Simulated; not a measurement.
# 14N fingerprints of the forms of Al5C3N

Level of theory: DFT, PBE, plane waves and PAW, scalar-relativistic, 420 eV cutoff. Q(14N) = 20.44 mb, I = 1. The cells come from the COD, with the atoms relaxed (PBE, cell held). Calculated pressures reach 4 GPa in size in them. Spin–orbit coupling is left out.

Task: Rank the structures by their largest 14N |C_Q|, smallest first.
A. P6_3/mmc, 18 atoms in the cell run; N site: 5 Al at 1.89–2.09 Å
B. P6_3mc, 18 atoms in the cell run; N site: 4 Al at 1.84–2.00 Å; also 1 Al at 2.88 Å

Result: A (0.362 MHz), B (0.436 MHz).

In Al5C3N (P6_3mc) small gradients can still move by 0.1 × 10²¹ V/m² or more with the k-mesh.

Cost: of two timed runs behind this, the shorter took 74 s of wall time and the longer 1.8 min, on one thread of Arm Neoverse V1 or Intel Xeon Platinum 8488C (Sapphire Rapids). Shared hosts; development build.
